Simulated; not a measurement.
# TiBr2: one contact scaled

An exercise on one series of results from a longer session: the logs are not shown, and one member is left open.

The COD entry's cell or inner coordinates are ideal or old and differ from later refinements, so a difference from it is no clean test against experiment.

Method: DFT PBE, with the methods named in each step.

3 further runs of the same task are left out: 3 that didn't finish.

### The structure to begin with

It takes space group P-3m1 (No. 164, trigonal). The conventional cell has a = 3.629 Å, b = 3.629 Å, c = 6.492 Å, α = 90.00°, β = 90.00°, γ = 120.00°. Ti (site symmetry -3m) has 6 Br at 2.65 Å as nearest neighbours. Around Br (site symmetry 3m) lie 3 Ti at 2.65 Å.

As a file:

```cif
data_structure
_symmetry_space_group_name_H-M 'P 1'
_symmetry_Int_Tables_number 1
_cell_length_a 3.6290
_cell_length_b 3.6290
_cell_length_c 6.4920
_cell_angle_alpha 90.000
_cell_angle_beta 90.000
_cell_angle_gamma 120.000
_cell_volume 74.04
loop_
_atom_site_label
_atom_site_type_symbol
_atom_site_fract_x
_atom_site_fract_y
_atom_site_fract_z
_atom_site_occupancy
Ti1 Ti 0.00000 0.00000 0.00000 1
Br1 Br 0.33333 0.66667 0.25000 1
Br2 Br 0.66667 0.33333 0.75000 1
```

Atoms are numbered in the order of the input: Ti1, Br2, Br3.

The first run:

The input, input.yaml:

```yaml
crystal:
  lattice:
    - [3.629, 0.0, 0.0]
    - [-1.8145, 3.1428061903, 0.0]
    - [0.0, 0.0, 6.492]
  atoms:
    - { symbol: Ti, position: [0.0, 0.0, 0.0] }
    - { symbol: Br, position: [0.3333333333, 0.6666666667, 0.25] }
    - { symbol: Br, position: [0.6666666667, 0.3333333333, 0.75] }
kpoints:
  mp_grid: { grid: [10, 10, 5] }
scf:
  occupations: { method: fermi_dirac, width: 0.05 }
hamiltonian:
  xc: pbe
  pseudopotentials: { kind: all_electron, lapw: { basis_error: 0.001 } }
output:
  forces: true
  stress: true
  eigenvalues: true
  populations: true
```

Command:

```console
$ dft run input.yaml --threads 1 --pin off --max-ram 3072MiB --backend cpu --events-out ev --progress --plain --runs-dir out
```

Steps of the session up to this table: The bond as given, LAPW; Shortest bond scaled by 1, crystal datasets; Shortest bond scaled by 0.88, LAPW; Shortest bond scaled by 0.82, LAPW; Shortest bond scaled by 0.7, LAPW; Shortest bond scaled by 0.7, crystal datasets.

One of the session's tables, all rows but one given; the rest of the session is left out.

```
                         method  length (Å)  force along the bond (eV/Å)  pressure (GPa)  largest force (eV/Å)
                           LAPW       1.855                       18.880           23.91                19.043
                           LAPW       2.173                        5.492            6.47                 5.722
                           LAPW       2.332                        2.670            2.46                 2.886
                           LAPW       2.650                       -0.034           -0.97                 0.110
                            PAW       1.696                       33.874           40.72                33.984
                            PAW       1.855                       18.908           23.97                19.069
                            PAW       2.173                        5.493            6.48                 5.721
                            PAW       2.332                        2.669            2.47                 2.884
                            PAW       2.650                       -0.033           -0.96                 0.108
PAW (partial_waves polarizable)       1.696                       33.863           40.70                33.973
               crystal datasets       1.855                            ?               ?                     ?
               crystal datasets       2.650                       -0.034           -0.97                 0.110
```

Q: Estimate the row for crystal datasets, 1.855 from the others.

As computed: force along the bond (eV/Å): 18.880; pressure (GPa): 23.91; largest force (eV/Å): 19.044.

Caveats from the session: Warnings in the runs' records: crystal datasets made.

Timing: 12 timed runs behind this (inputs of 3 atoms) took 5.4 s to 7.5 min of wall time each (median 20 s), on one thread of Arm Neoverse V2. The hosts were shared, and the program was a development build.
